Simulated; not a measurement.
**Run times of several calculations on BiCl3 with a Bi vacancy**

BiCl3 with a Bi vacancy, cell charge -3. Cell: 31 atoms, space group Cm, a = 10.937 Å, b = 10.019 Å, c = 11.752 Å, α = 59.68°, β = 52.26°, γ = 68.06°.

All runs are DFT with the program on 1 thread of Arm Neoverse V1 (aarch64; 8 cores open to the job, memory cap 3.0 GiB, no GPU), a shared host.

**Question.** Rank the runs by wall time, shortest first.
A. single point, PBE, 420 eV, 2×2×2 k-points, smearing 0.01 eV
B. single point at relaxed positions, r2SCAN, 500 eV, 2×2×2 k-points, smearing 0.01 eV
C. relaxation of the ions, PBE, 420 eV, 2×2×2 k-points, smearing 0.01 eV

**Answer.** A (1.9 min, 1.5 GiB), B (5.2 min, 2.7 GiB), C (8.2 min, 1.7 GiB).
